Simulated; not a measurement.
The system is LaBi.

```
Bi La
1.0
     0.00000    3.28250    3.28250
     3.28250    0.00000    3.28250
     3.28250    3.28250    0.00000
Bi La
1 1
Direct
  0.50000 0.50000 0.50000
  0.00000 0.00000 0.00000
```

| Quantity | Value |
| --- | --- |
| Program | unnamed code |
| Task | relaxation of cell and atoms |
| Functional | PBEsol |
| Dispersion | D3(BJ) |
| Potentials or basis | all-electron LAPW, scalar-relativistic |
| Basis error allowed | 0.001 eV/atom |
| k mesh | 7 × 7 × 7 |
| Occupations | fermi-dirac, width 0.05 eV |
| Spin | no spin polarisation |

At the start: volume 35.37 Å³/atom.

**Question.** How do energy, volume and symmetry change on relaxing?

**Answer.** Over 5 steps the energy falls by 12.7 meV/atom and the volume is 33.77 Å³/atom (-4.5 %); space group Fm-3m (No. 225, to 0.05 Å).

Step by step:
| step | energy change (eV) | largest force (eV/Å) | volume (Å³) |
| --- | --- | --- | --- |
| 1 | 0.0000 | 0.0000 | 70.74 |
| 2 | -0.0150 | 0.0000 | 65.62 |
| 3 | -0.0253 | 0.0000 | 67.68 |
| 4 | -0.0254 | 0.0000 | 67.54 |
| 5 | -0.0254 | 0.0000 | 67.54 |

Final structure:
```cif
data_structure
_symmetry_space_group_name_H-M 'P 1'
_symmetry_Int_Tables_number 1
_cell_length_a 4.5713
_cell_length_b 4.5713
_cell_length_c 4.5713
_cell_angle_alpha 60.000
_cell_angle_beta 60.000
_cell_angle_gamma 60.000
_cell_volume 67.54
loop_
_atom_site_label
_atom_site_type_symbol
_atom_site_fract_x
_atom_site_fract_y
_atom_site_fract_z
_atom_site_occupancy
Bi1 Bi 0.50000 0.50000 0.50000 1
La1 La 0.00000 0.00000 0.00000 1
```

The PBEsol+D3(BJ) cell relaxation behind this (2 atoms in its input) took 13 s of wall time on 2 threads of Intel Xeon Platinum 8488C (Sapphire Rapids), with a peak memory of 0.37 GiB. The command was `dft run input.yaml --threads 2 --pin off --max-ram 6144MiB --backend cpu --events-out ev --progress --plain --runs-dir out`. The host was shared, and the program was a development build.
